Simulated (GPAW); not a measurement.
# Co (P6_3/mmc) in GPAW: equation of state with r2SCAN

Aim: the equation of state of Co with r2SCAN.

Program: GPAW 26.7.0. These are calculated values, not measurements. Logs are shortened: lines on timing, memory, paths and dates and some standing lists are left out, and cuts for length are marked. The log counts tension as positive stress, the text compression.

### Step 1. The structure

Symmetry: P6_3/mmc, No. 194, hexagonal system. Conventional cell: a = 2.471 Å, b = 2.471 Å, c = 8.088 Å, α = 90.00°, β = 90.00°, γ = 120.00°. Co (site symmetry -6m2) is surrounded by 12 Co at 2.47 Å. Co (site symmetry -3m) is surrounded by 12 Co at 2.47 Å.

### Step 2. Equation of state, r2SCAN, collinear spin, ferromagnetic start

File run.py:

```python
from ase import Atoms
from ase.eos import EquationOfState
from ase.io import Trajectory
from ase.units import GPa
from ase.parallel import parprint
from gpaw import GPAW, PW

atoms = Atoms(['Co', 'Co', 'Co', 'Co'],
              cell=[[2.4705617809, 0.0, 0.0],
                    [-1.2352808905, 2.1395692639, 0.0],
                    [0.0, 0.0, 8.0882338]],
              scaled_positions=[[0.6666666667, 0.3333333333, 0.75],
                                [0.0, 0.0, 0.5],
                                [0.3333333333, 0.6666666667, 0.25],
                                [0.0, 0.0, 0.0]],
              pbc=True)
atoms.set_initial_magnetic_moments([2.0, 2.0, 2.0, 2.0])

traj = Trajectory('eos.traj', 'w')
volumes, energies = [], []
for x in [0.94, 0.96, 0.98, 1.0, 1.02, 1.04, 1.06]:
    a = atoms.copy()
    a.set_cell(atoms.cell * x**(1 / 3), scale_atoms=True)
    calc = GPAW(mode=PW(600),
                xc='MGGA_X_R2SCAN+MGGA_C_R2SCAN',
                kpts={'size': (8, 8, 3), 'gamma': True},
                occupations={'name': 'fermi-dirac', 'width': 0.05},
                nbands=37,
                convergence={'density': 1e-05, 'energy': 1e-05},
                maxiter=150,
                txt=f'eos-{x:.2f}.txt')
    a.calc = calc
    energies.append(a.get_potential_energy(force_consistent=True))
    volumes.append(a.get_volume())
    p = -a.get_stress()[:3].mean() / GPa
    calc.write(f'eos-{x:.2f}.gpw')
    traj.write(a)
    parprint(f'{x:.2f} {volumes[-1]:10.4f} A^3 {energies[-1]:14.6f} eV {p:9.3f} GPa', flush=True)

v0, e0, B = EquationOfState(volumes, energies, eos='birchmurnaghan').fit()
parprint(f'V0 = {v0:.4f} A^3, E0 = {e0:.6f} eV, B0 = {B / GPa:.2f} GPa')
```

Potentials or basis: GPAW PAW data sets (gpaw-data 1.2.1), pw.

Launch:

```console
OMP_NUM_THREADS=1 mpirun -n 4 gpaw python run.py
```

Log:

```text
__  _  _
 | _ |_)|_||  |
 |__||  | ||/\| - 26.7.0

Input parameters:
  mode=PW(ecut=600.0),
  convergence={'density': 1e-05, 'energy': 1e-05},
  kpts=MonkhorstPack(size=(8, 8, 3), gamma=True),
  maxiter=150,
  nbands=37,
  occupations=Occupations(name='fermi-dirac', width=0.05),
  xc=XC(name='MGGA_X_R2SCAN+MGGA_C_R2SCAN')

Diagonalizing LCAO Hamiltonian
Converting LCAO to pw mode

           Co

       Co
        Co

       Co

Atoms  # Å, Bohr magnetons
|   | symbol |         x |        y |        z |    initial magnetic moments |
|---|--------|-----------|----------|----------|-----------------------------|
| 0 |     Co |  1.210064 | 0.698631 | 5.942341 | ( 0.0000,  0.0000,  2.0000) |
| 1 |     Co |  0.000000 | 0.000000 | 3.961561 | ( 0.0000,  0.0000,  2.0000) |
| 2 |     Co | -0.000000 | 1.397262 | 1.980780 | ( 0.0000,  0.0000,  2.0000) |
| 3 |     Co |  0.000000 | 0.000000 | 0.000000 | ( 0.0000,  0.0000,  2.0000) |

Unit cell  # Å
| periodic |         x |        y |        z |  lengths |     angles |
|----------|-----------|----------|----------|----------|------------|
|      yes |  2.420128 | 0.000000 | 0.000000 | 2.420128 |  90.000000 |
|      yes | -1.210064 | 2.095892 | 0.000000 | 2.420128 |  90.000000 |
|      yes |  0.000000 | 0.000000 | 7.923121 | 7.923121 | 120.000000 |

Number of symmetries: 12
Symmetry operations  # r_c * U_cc + t_c -> r_c
|    | kind |            matrix            |
|----|------|------------------------------|
|  0 |  σ   |  1, 1, 0,  0,-1, 0,  0, 0, 1 |
|  1 |  S6  |  1, 1, 0, -1, 0, 0,  0, 0,-1 |
|  2 |  E   |  1, 0, 0,  0, 1, 0,  0, 0, 1 |
|  3 |  C2  |  1, 0, 0, -1,-1, 0,  0, 0,-1 |
|  4 |  C2  |  0, 1, 0,  1, 0, 0,  0, 0,-1 |
|  5 |  C3  |  0, 1, 0, -1,-1, 0,  0, 0, 1 |
|  6 |  S6  |  0,-1, 0,  1, 1, 0,  0, 0,-1 |
|  7 |  σ   |  0,-1, 0, -1, 0, 0,  0, 0, 1 |
|  8 |  σ   | -1, 0, 0,  1, 1, 0,  0, 0, 1 |
|  9 |  i   | -1, 0, 0,  0,-1, 0,  0, 0,-1 |
| 10 |  C3  | -1,-1, 0,  1, 0, 0,  0, 0, 1 |
| 11 |  C2  | -1,-1, 0,  0, 1, 0,  0, 0,-1 |

BZ-sampling:
  Number of BZ points: 192
  Number of IBZ points: 25

  Monkhorst-Pack size: [8, 8, 3]
  Monkhorst-Pack shift: [0.0625, 0.0625, 0.0]

K-points  # in reciprocal-cell coordinates
|     |                                coordinates |     weight |
|-----|--------------------------------------------|------------|
|   0 | (  0.00000000,   0.00000000,   0.00000000) | 0.00520833 |
|   1 | (  0.00000000,   0.00000000,   0.33333333) | 0.01041667 |
|   2 | (  0.12500000,   0.00000000,  -0.33333333) | 0.03125000 |
|   3 | (  0.12500000,   0.00000000,   0.00000000) | 0.03125000 |
|   4 | (  0.12500000,   0.00000000,   0.33333333) | 0.03125000 |
|   5 | (  0.25000000,  -0.12500000,   0.00000000) | 0.03125000 |
|   6 | (  0.25000000,  -0.12500000,   0.33333333) | 0.06250000 |
|   7 | (  0.25000000,   0.00000000,  -0.33333333) | 0.03125000 |
|   8 | (  0.25000000,   0.00000000,   0.00000000) | 0.03125000 |
|   9 | (  0.25000000,   0.00000000,   0.33333333) | 0.03125000 |
| ... |                                            |            |
|  24 | (  0.50000000,   0.50000000,   0.33333333) | 0.03125000 |

Plane wave coefficients: 1356
Cutoff: 600.0 eV

Spin-components: 2 (collinear spins)
Bands:           37
Projectors:      24
Spin-degeneracy: 1
Datatype:        complex128

Parallelization:
  kpt:    4
  domain: 1
  band:   1

Density:
  Valence electrons: 36.0
  Components: 2
  Grid points: [14 14 45]
  Charge: 0.0  # |e|

Potential:
  Grid points: [14 14 45]

species:
  Co:
    name:    Cobalt
    Z:       27.0
    valence: 9
    core:    18
    charge:  0.0  # [|e|]
    compensation charges:
      type: gauss
      rc: 0.32  # [Å]
      lmax: 2
    cutoffs:
      filter: 1.87  # [Å]
      core: 2.55  # [Å]
    projectors
    | kind |    occ | energy [eV] | rcut [Å] |
    |------|--------|-------------|----------|
    |   4s |  2.000 |      -5.469 |    1.005 |
    |   4p |  0.000 |      -1.277 |    1.058 |
    |   3d |  7.000 |      -8.205 |    1.005 |
    |    s |        |      21.742 |    1.005 |
    |    p |        |      25.934 |    1.058 |
    |    d |        |      19.007 |    1.005 |

    Using partial waves for Co as LCAO basis

Reference energy: -151610.839623  # eV

eigensolver:
  PPCG
  Converge bands: occupied
  niter=2

density mixing:
  MSR1-Mixer
  Pratt-step length: 0.05
  Maximum mixing coefficient: 0.75
  Old densities: 10
  SVD Regularization: 0.005
  Good broyden scale: 1.0
  Trust region scale: 1.0
  Backstep threshold: 4.0
  History deletion threshold: 6.0
  Fourier metric: weight=20.0, sigma=0.015

occupation numbers:
  Fermi-Dirac:
    width: 0.0500  # eV

poisson solver:
  ecut: 4800.0  # eV

xc functional:
  name: MGGA_X_R2SCAN+MGGA_C_R2SCAN with 2 nearest neighbor stencil

convergence criteria:
- Maximum integral of absolute [dens]ity change: 1e-05 electrons / valence electron
- Maximum [total energy] change in last 3 cyles: 1e-05 eV / valence electron
- Maximum integral of absolute [eigenst]ate change: 4e-08 eV^2 / valence electron
maximum number of iterations: 150

SCF iterations
|iter     | |      energy | eigst |  dens |  magmom |
|---------|-|-------------|-------|-------|---------|
|iter:   1| |  -50.111309 | +0.48 |       |  +8.0126|
|iter:   2| |  -53.899537 | -0.96 | -1.22 |  +7.9642|
|iter:   3| |  -54.252831 | -1.89 | -1.21 |  +7.5468|
|iter:   4| |  -54.489625 | -2.67 | -1.24 |  +7.3685|
|iter:   5| |  -54.402663 | -2.77 | -1.11 |  +7.1407|
|iter:   6| |  -54.466406 | -3.02 | -1.53 |  +7.0758|
|iter:   7| |  -54.472250 | -3.08 | -1.47 |  +6.9251|
|iter:   8| |  -54.510561 | -3.13 | -1.75 |  +6.7620|
|iter:   9| |  -54.504713 | -3.33 | -1.76 |  +6.6565|
|iter:  10| |  -54.509034 | -3.96 | -2.23 |  +6.6628|
|iter:  11| |  -54.517610 | -3.77 | -2.20 |  +6.8151|
|iter:  12| |  -54.518084 | -4.30 | -2.48 |  +6.8572|
|iter:  13| |  -54.518745 | -5.31 | -2.92 |  +6.8677|
|iter:  14| |  -54.519318 | -5.28 | -3.08 |  +6.8691|
|iter:  15| |  -54.519825 | -5.61 | -3.38 |  +6.8729|
|iter:  16| |  -54.520199 | -5.63 | -3.60 |  +6.8746|
|iter:  17| |  -54.520255 | -6.42 | -3.87 |  +6.8764|
|iter:  18| |  -54.520264c| -7.62c| -4.40 |  +6.8757|
|iter:  19| |  -54.520268c| -7.63c| -4.58 |  +6.8763|
|iter:  20| |  -54.520266c| -7.83c| -4.75 |  +6.8762|
|iter:  21| |  -54.520267c| -8.08c| -5.22c|  +6.8762|

Converged in 21 steps
Energy contributions relative to reference atoms: (reference = -151610.839623)

Energy contributions:
  Kinetic:          70.610621
  Coulomb:         -57.833377
  Zero:             -0.279554
  External:          0.000000
  Xc:              -67.002826
  Entropy:          -0.030261
  Spinorbit:         0.000000
  ----------------------------
  Free energy:     -54.535397
  Extrapolated:    -54.520267

dipole moment: (-6.530885, -11.311825, -21.381114)  # |e|*Ang

Total magnetic moment: (0.000000, 0.000000, 6.876197)

Local magnetic moments
|        x |        y |        z |
|----------|----------|----------|
| 0.000000 | 0.000000 | 1.859567 |  # Co   0
| 0.000000 | 0.000000 | 1.828682 |  # Co   1
| 0.000000 | 0.000000 | 1.859567 |  # Co   2
| 0.000000 | 0.000000 | 1.828679 |  # Co   3

Fermi level: 11.992
Eigenvalues  # (at kpt = [0.000, 0.000, 0.000])
| band index |      eig [eV] | occ [0-1] |      eig [eV] | occ [0-1] |
|------------|---------------|-----------|---------------|-----------|
|          0 |         1.879 |     1.000 |         1.361 |     1.000 |
|        ... |               |           |               |           |
|         12 |         8.608 |     1.000 |        11.012 |     1.000 |
|         13 |         8.719 |     1.000 |        11.014 |     1.000 |
|         14 |         8.720 |     1.000 |        11.018 |     1.000 |
|         15 |         9.281 |     1.000 |        11.020 |     1.000 |
|         16 |         9.281 |     1.000 |        12.320 |     0.001 |
|         17 |         9.652 |     1.000 |        12.328 |     0.001 |
[... 8 lines left out ...]
|         26 |        27.712 |     0.000 |        28.353 |     0.000 |
|         27 |        35.295 |     0.000 |        34.821 |     0.000 |
|        ... |               |           |               |           |
|         36 |        40.681 |     0.000 |        41.314 |     0.000 |

No gap
No difference between direct/indirect transitions

Stress tensor  # eV/Ang^3
|         x |         y |         z |
|-----------|-----------|-----------|
| -0.109443 | -0.000000 |  0.000000 |
| -0.000000 | -0.109443 | -0.000000 |
|  0.000000 | -0.000000 | -0.100290 |

# Writing to eos-0.94.gpw (mode='')
```

It took 6.4 min on 4 MPI ranks of Arm Neoverse V2, shared host; peak memory 0.67 GiB.

Results:

- Equilibrium volume: 10.77 Å³/atom (rough: see the caveat)
- Bulk modulus at fixed shape and positions: 226 GPa (rough)

Energy against volume, from the lowest point:
| volume (Å³/atom) | energy (meV/atom) |
| --- | --- |
| 10.047 | 39.46 |
| 10.261 | 18.68 |
| 10.475 | 5.83 |
| 10.688 | 0.00 |
| 10.902 | 0.66 |
| 11.116 | 7.03 |
| 11.330 | 17.93 |

Caveat: the k mesh is coarse (spacing up to 0.37 Å⁻¹), so the values aren't converged; the cell was scaled at fixed shape and fractional positions, which overstates the stiffness of a crystal with free parameters, most of all of layers and chains; the PAW data sets were made with another functional, which shifts forces and pressure a little.
